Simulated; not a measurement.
Input and command of a calculation (plane waves; scalar-relativistic PAW potentials unless the input names others):

```yaml
crystal:
  lattice:
    - [3.0592955666, 3.26e-08, -0.0005876844]
    - [-1.5296477551, 2.6494276946, 0.0005876844]
    - [-1.5300624194, 0.8833819497, 2.1375135959]
  atoms:
    - { symbol: Au, position: [0.0, 0.0, 0.0] }
basis:
  ecutwfc: 420
kpoints:
  mp_grid: { grid: [12, 12, 16] }
hamiltonian:
  xc: lda
scf:
  occupations: { method: gaussian, width: 0.1 }
  max_iter: 50
output:
  forces: true
  eigenvalues: true
  stress: true
total_charge: 6
```

```bash
dft run input.yaml --threads 8 --pin off --max-ram 20480MiB --backend cpu --events-out ev --progress --plain --runs-dir out
```

Abridged log:
```
Pseudopotentials: kind: paw
Pseudopotential: Au, paw, valence charge 19, recommended cutoff 420 eV (normal)
Functional definition: SPW92
Crystal: 1 atom, lattice volume = 17.322 Å³
Basis set: ecut = 420 eV, 337 PW (Γ)
Bands: 11, of which v1, the nominal top of the filled ones, is band 7 counted from 1 (6 counted from 0)
Symmetry: 4 space group operations
Space group: C2/m (ITA 12), of the structure as read, at distance tolerance 2.6e-5 Å
k-points: 632 of 2304
Initial density: superposition of atomic densities (neutral atoms scaled as one to the charged cell's electrons: chi_scale 0, normalization atom), corrected by the library's trained network
Initial wavefunctions: pseudopotential atomic-orbital guess
Functional: x = slater, c = lda
SCF iter   1: F=—  HF=-12988.278190 eV  |F-HF|=—  |Δ(HF+E_count)|=         —  Δρ=7.66e-1  dr2=7.00e1  ethr=1.77e-3  ⟨swp⟩=5.9  Hψ=49800  notcnv=0
SCF iter   2: F=—  HF=-12964.664191 eV  |F-HF|=—  |Δ(HF+E_count)|=    2.36e1  Δρ=5.31e-1  dr2=3.00e1  ethr=1.77e-3  ⟨swp⟩=4.0  Hψ=24563  notcnv=0
SCF iter   3: F=—  HF=-12958.403285 eV  |F-HF|=—  |Δ(HF+E_count)|=    6.26e0  Δρ=4.66e-1  dr2=1.44e1  ethr=1.77e-3  ⟨swp⟩=5.3  Hψ=24912  notcnv=0  defer=9
SCF iter   4: F=—  HF=-12954.398170 eV  |F-HF|=—  |Δ(HF+E_count)|=    4.01e0  Δρ=2.70e-1  dr2=4.67e0  ethr=1.77e-3  ⟨swp⟩=2.7  Hψ=19278  notcnv=0  defer=4
SCF iter   5: F=—  HF=-12954.530444 eV  |F-HF|=—  |Δ(HF+E_count)|=   1.32e-1  Δρ=2.89e-1  dr2=5.55e0  ethr=1.77e-3  ⟨swp⟩=3.3  Hψ=16777  notcnv=0  defer=5
SCF iter   6: F=—  HF=-12953.633143 eV  |F-HF|=—  |Δ(HF+E_count)|=   8.97e-1  Δρ=1.23e-1  dr2=9.17e-1  ethr=1.77e-3  ⟨swp⟩=3.1  Hψ=16405  notcnv=0
SCF iter   7: F=—  HF=-12953.468353 eV  |F-HF|=—  |Δ(HF+E_count)|=   1.65e-1  Δρ=2.93e-2  dr2=4.41e-2  ethr=1.77e-3  ⟨swp⟩=2.1  Hψ=10659  notcnv=0  defer=2
SCF iter   8: F=—  HF=-12953.461567 eV  |F-HF|=—  |Δ(HF+E_count)|=   6.79e-3  Δρ=1.35e-2  dr2=9.18e-3  ethr=3.39e-4  ⟨swp⟩=1.0  Hψ=7421  notcnv=0
SCF iter   9: F=—  HF=-12953.460650 eV  |F-HF|=—  |Δ(HF+E_count)|=   9.17e-4  Δρ=9.14e-3  dr2=4.72e-3  ethr=7.06e-5  ⟨swp⟩=1.0  Hψ=6969  notcnv=0
SCF iter  10: F=—  HF=-12953.459846 eV  |F-HF|=—  |Δ(HF+E_count)|=   8.04e-4  Δρ=2.41e-3  dr2=3.60e-4  ethr=3.63e-5  ⟨swp⟩=1.0  Hψ=7019  notcnv=0  defer=1
SCF iter  11: F=—  HF=-12953.459797 eV  |F-HF|=—  |Δ(HF+E_count)|=   4.88e-5  Δρ=1.35e-3  dr2=1.12e-4  ethr=2.77e-6  ⟨swp⟩=1.0  Hψ=7018  notcnv=0
SCF iter  12: F=—  HF=-12953.459778 eV  |F-HF|=—  |Δ(HF+E_count)|=   1.97e-5  Δρ=2.36e-4  dr2=2.68e-6  ethr=8.64e-7  ⟨swp⟩=1.0  Hψ=6953  notcnv=0
SCF iter  13: F=—  HF=-12953.459763 eV  |F-HF|=—  |Δ(HF+E_count)|=   1.52e-5  Δρ=2.37e-5  dr2=2.46e-8  ethr=7.69e-10  ⟨swp⟩=5.0  Hψ=37045  notcnv=0
SCF iter  14: F=-12953.459763 eV  HF=-12953.459763 eV  |F-HF|=1.60e-9  |Δ(HF+E_count)|=   2.51e-9  Δρ=8.98e-6  dr2=3.80e-9  ethr=1.90e-10  ⟨swp⟩=1.9  Hψ=21347  notcnv=0
SCF 1 converged in 14 iterations: F = -12953.459763 eV  dr2 = 3.80e-9
SCF converged after 14 iterations
Free energy (F): -12953.459763 eV
Harris-Foulkes:  -12953.459763 eV  (|F-HF|=1.60e-9)
Internal energy: -12953.432906 eV  (E = F + TS)
E sigma→0 (E₀):  -12953.446334 eV
Entropy (-TS):   -0.026857 eV (-26.857 meV/atom)
Fermi energy:    10.055111 eV
--- Forces (eV/Å), atoms counted from 1 ---
  atom   1  Au     0.00000000     0.00000000     0.00000000
--- Stress (GPa, compression-positive) ---
     -159.545911       0.058169       0.045319
        0.058169    -159.478743      -0.026165
        0.045316      -0.026163     -84.854979
  P = ⅓ Tr σ = -134.6265 GPa (-1346.265 kbar)
```

Problem. What is wrong with this input?

Solution. The fault is a net charge on a solid that should be neutral, 6 electrons a cell too few, offset by a uniform background, so that energy and pressure hang on that convention (total_charge: not typed → 6, the first being the value of the sound run). Setting it back cures it. The run converged all the same, with a total energy on another zero, pressure -134.63 GPa (with the neutralising background of the charged cell), largest force 0.000 eV/Å, no gap on the mesh, so convergence alone doesn't show that an input is right. A reference run on usual settings, whose relaxation ended at this geometry, converged, and the end of its own relaxation has pressure -4.27 GPa, largest force 0.000 eV/Å, no gap on the mesh (its cell was held, or driven to that pressure on purpose).

It took 3.4 s on 8 threads of Arm Neoverse N1, on a shared host, peak memory 0.41 GiB.